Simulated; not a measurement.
Calculated electrostatic potentials at the O nuclei for NbPO₅

Cell: an entry of the Crystallography Open Database (COD) (the cell was measured well above room temperature) whose atoms were relaxed with PBE, the cell held.

Space group P4/n:1 (No. 85); a = 6.4038, c = 4.1175 Å.

| site | Wyckoff | site symmetry | x | y | z |
| --- | --- | --- | --- | --- | --- |
| Nb | 2c | 4.. | 0.5000 | 0.0000 | 0.7838 |
| P | 2b | -4.. | 0.5000 | 0.5000 | 0.5000 |
| O5 | 2c | 4.. | 0.5000 | 0.0000 | 0.2123 |
| O7 | 8g | 1 | 0.0296 | 0.1938 | 0.2839 |

One atom of each set is listed.

All values are calculated (DFT, PBE, plane waves and PAW, scalar-relativistic, 420 eV cutoff, Γ-centred 4×4×6 k-points, Fermi–Dirac smearing 0.02 eV), not measured.

The potential at a nucleus is that of all electrons and the other nuclei. A higher potential binds the core electrons more strongly, so differences between sites of one element are the initial-state part of core-level shifts.

**Question.** Rank the O sites by the potential at the nucleus, lowest first, and give each against the lowest.
A. O5: 1 Nb at 1.76 Å; also 1 Nb at 2.35 Å
B. O7: 1 P at 1.54 Å, 1 Nb at 1.99 Å, angle 150°

**Answer.** A (0.00 V), B (0.48 V).

Run time: the run behind this (14 atoms in its input) took 1.7 min on one thread of Arm Neoverse V2. Command: `dft run input.yaml --threads 1 --pin off --max-ram 2560MiB --backend cpu --events-out ev --progress --plain --runs-dir out`. The host was shared, so the time is rough. The program was a development build.
